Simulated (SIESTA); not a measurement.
CsAuBr3 under changes of volume

One of the cells (34.040 Å³/atom); the others are scaled copies at fixed shape and fractional positions:

```xyz
10
Lattice="-3.8796 3.8796 5.6540 3.8796 -3.8796 5.6540 3.8796 3.8796 -5.6540" Properties=species:S:1:pos:R:3 pbc="T T T"
Au    0.0000    0.0000    5.6540
Au    0.0000    0.0000    0.0000
Cs    3.8796    0.0000    2.8270
Cs    0.0000    3.8796    2.8270
Br    0.0000    0.0000    3.2544
Br    0.0000    0.0000    8.0535
Br   -2.1571    2.1571    5.6540
Br    2.1571    2.1571    5.6540
Br    2.1571   -2.1571    5.6540
Br    1.7225    1.7225    0.0000
```

```yaml
Program: SIESTA 5.4.2
Functional: LDA
Potentials_or_basis: PseudoDojo 0.4 standard (LDA files)
Basis: DZP (energy shift 0.003 Ry; two zetas on semicore shells; d shell added on Cs)
Grid_cutoff: 800 Ry
Energy_shift: 0.003 Ry
k_mesh: 4 × 4 × 4
Occupations: fermi-dirac, width 0.05 eV
Spin: no spin polarisation
```

```tsv
volume (Å³/atom)	energy over the lowest point (meV/atom)	pressure (GPa)	gap on the mesh (eV)	largest force (eV/Å)
31.997	10.88	2.2	0.90	1.409
32.678	3.52	1.3	0.88	1.184
33.359	?	?	?	?
34.040	0.00	-0.4	0.83	0.787
34.721	3.03	-1.0	0.81	0.611
35.401	8.77	-1.6	0.79	0.450
36.082	16.92	-2.2	0.77	0.302
```

What does the run at 33.359 Å³/atom give?

Energy over the lowest point 0.04 meV/atom; pressure 0.4 GPa; gap on the mesh 0.86 eV; largest force 0.975 eV/Å.

Worked out: A Birch-Murnaghan fit of order 3 (a polynomial in V^(-2/3)) to the other rows has its minimum at 33.70 Å³/atom with B0 = V·E''(V) = 38 GPa and B' = 4.9 at fixed shape and positions, which overstates the stiffness. It gives 0.04 meV/atom at 33.359 Å³/atom, against the run's 0.04, and -dE/dV = 0.4 GPa, against 0.4. A straight line through the other rows of the gap, of slope -1.1 eV per unit of ln V (its deformation potential), gives 0.85 eV, against the run's 0.86.

Energies are extrapolated to zero smearing.

Caveats: short orbitals over semicore shells can move pressures by several GPa; spin-orbit coupling is left out, which moves the levels of the heavy elements; the basis of atomic orbitals isn't converged, which shifts pressures, moduli and gaps; forces of over 1 eV/Å show positions far from the minimum, so gaps and moduli don't describe the material at rest (some runs).

A mesh can miss the band edges.

Timing: 7 timed runs behind this (LDA single point; inputs of 10 atoms) took 1.7 to 1.9 min of wall time each (median 1.8 min), on one thread of Arm Neoverse V2. Launch command of the longest: `siesta CsAuBr3.fdf > CsAuBr3.out 2>&1`. The hosts were shared, so the times are rough.
